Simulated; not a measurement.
What a change of settings does to a run on CdAg

The cell is COD entry 9008796, as deposited and not checked against the literature; nothing was relaxed.

First run: DFT, PBE, all-electron LAPW, scalar-relativistic.

Command: `dft run input.yaml --threads 1 --pin off --max-ram 2048MiB --backend cpu --events-out ev --progress --plain --runs-dir out` The run took 46 s on 1 thread of Arm Neoverse V1, with other jobs on the host, peak memory 0.57 GiB.

```yaml
crystal:
  lattice:
    - [3.33, 0.0, 0.0]
    - [0.0, 3.33, 0.0]
    - [0.0, 0.0, 3.33]
  atoms:
    - { symbol: Cd, position: [0.5, 0.5, 0.5] }
    - { symbol: Ag, position: [0.0, 0.0, 0.0] }
kpoints:
  mp_grid: { grid: [12, 12, 12] }
scf:
  occupations: { method: fermi_dirac, width: 0.05 }
hamiltonian:
  xc: pbe
  pseudopotentials: { kind: all_electron, lapw: { basis_error: 0.00025 } }
output:
  forces: true
  stress: true
  eigenvalues: true
basis:
  ecutwfc: 320
```

Result: converged; pressure 4.41 GPa; 10 SCF iterations.

The input is then changed:

```diff
@@ -11,4 +11,5 @@
 scf:
   occupations: { method: fermi_dirac, width: 0.05 }
+  mixing: { algorithm: msr1, beta: 0.7, ndim: 4 }
 hamiltonian:
   xc: pbe
@@ -20,3 +21,4 @@
 basis:
   ecutwfc: 320
+accuracy: medium
```

Task: Predict the outcome of the changed run.

Result: It converged; energy at zero smearing 0.0 meV/atom from the first run; pressure 4.41 GPa; 14 SCF iterations.
